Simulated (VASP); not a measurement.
Set up this calculation in VASP 6.6.1, as the native input.

* Task: single point
* Functional: PBE
* Potentials or basis: VASP PAW PBE potentials, release 64 (Cd, H, O)
* Cutoff: 520 eV
* k mesh: 9 × 9 × 8
* Occupations: gaussian, width 0.05 eV
* Spin: no spin polarisation
* Dipole correction: no
* Further INCAR settings: ALGO = Normal; EDIFF = 1e-07; NBANDS = 21

The structure of CdH2O2 lies in POSCAR:

```
CdH2O2
1.0
    4.0535737446      0.0000000000      0.0000000000
   -2.0267868723      3.5104978389      0.0000000000
    0.0000000000      0.0000000000      3.9853379453
Cd H O
1 2 2
Direct
    0.3333333333      0.6666666667      0.9873000000
    0.0000000000      0.0000000000      0.0080770000
    0.6666666667      0.3333333333      0.4318850000
    0.0000000000      0.0000000000      0.7861940000
    0.6666666667      0.3333333333      0.2118940000
```

The cell comes from a database or a generator and needn't be the stable form of this composition.

One way to write it, as run:

INCAR

```
PREC = Accurate ; ENCUT = 520
EDIFF = 1E-7 ; ISMEAR = 0
SIGMA = 0.05 ; LREAL = False
LASPH = True ; NELM = 100
ALGO = Normal ; ISIF = 2
LWAVE = False ; LCHARG = False
GGA = PE ; NBANDS = 21
```

KPOINTS

```
Automatic mesh
0
Gamma
  9 9 8
```

Potentials or basis: VASP PAW PBE potentials, release 64 (Cd, H, O).

Launch:

```bash
$ cat potpaw_PBE.64/Cd/POTCAR potpaw_PBE.64/H/POTCAR potpaw_PBE.64/O/POTCAR > POTCAR
$ mpirun -np 1 vasp_std > vasp.out
```

It gave:

| Property | Result |
| --- | --- |
| Pressure | 6.0 GPa |
| Largest force | 7.130 eV/Å |
| Band gap on the k mesh | 0.76 eV, indirect (least direct gap 1.59 eV) |

Caveat: an odd mesh through Γ misses points on the zone boundary, where band edges often lie; forces of over 1 eV/Å show positions far from the minimum, so gaps and moduli don't describe the material at rest.

Wall time 83 s on 1 thread of Intel(R) Xeon(R) Platinum 8259CL CPU @ 2.50GHz (Skylake/Cascade Lake), on a shared host, peak memory 0.23 GiB.
